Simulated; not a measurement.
TaS2:

```xyz
3
Lattice="3.3500 0.0000 0.0000 -1.6750 2.9012 0.0000 0.0000 0.0000 5.8600" Properties=species:S:1:pos:R:3 pbc="T T T"
Ta    0.0000    0.0000    0.0000
S     1.6750    0.9671    4.3950
S     0.0000    1.9341    1.4650
```

```yaml
Program: an electronic-structure code
Task: relaxation of cell and atoms
Functional: RPBE
Dispersion: D3(BJ)
Potentials_or_basis: built-in PAW
Cutoff: "420 eV (not typed: the program's choice for these potentials)"
k_mesh: 9 × 9 × 5
Occupations: fermi-dirac, width 0.05 eV
Spin: no spin polarisation
```

At the start: volume 18.98 Å³/atom.

**Question.** Where does the relaxation end?

**Answer.** It ends after 7 steps and the volume is 14.90 Å³/atom (-21.5 %); space group P-3m1 (No. 164, to 0.05 Å).

Step by step:
```csv
step,energy change (eV),largest force (eV/Å),volume (Å³)
1,0.0000,0.8832,56.95
2,-0.4282,0.0649,51.05
3,-0.5798,0.1889,46.53
4,-0.6233,0.0796,44.34
5,-0.6248,0.0010,44.72
6,-0.6249,0.0041,44.70
7,-0.6235,0.0044,44.70
```

Final structure:
```
CELL_PARAMETERS angstrom
3.12354 0.00000 0.00000
-1.56177 2.70506 0.00000
0.00000 0.00000 5.29069
ATOMIC_POSITIONS crystal
Ta 0.00000 0.00000 0.00000
S 0.66667 0.33333 0.69839
S 0.33333 0.66667 0.30161
```

Caveat: the volume moved by over 15 %; the plane-wave basis is chosen anew once the cell has moved, so the energies of steps on either side of that aren't comparable; the volume moved by -22 % from the deposited cell, more than functionals usually miss; the PAW data sets come from PBE, with cores solved anew for the run's functional, which leaves a small shift of forces and pressure.

Timing: the RPBE+D3(BJ) cell relaxation behind this (3 atoms in its input) took 5.3 s (wall time) on 2 threads of Intel Xeon Platinum 8488C (Sapphire Rapids), with a peak memory of 0.45 GiB. Command: `dft run input.yaml --threads 2 --pin off --max-ram 5120MiB --backend cpu --events-out ev --progress --plain --runs-dir out`. The host was shared, so the time is rough. The program was a development build.
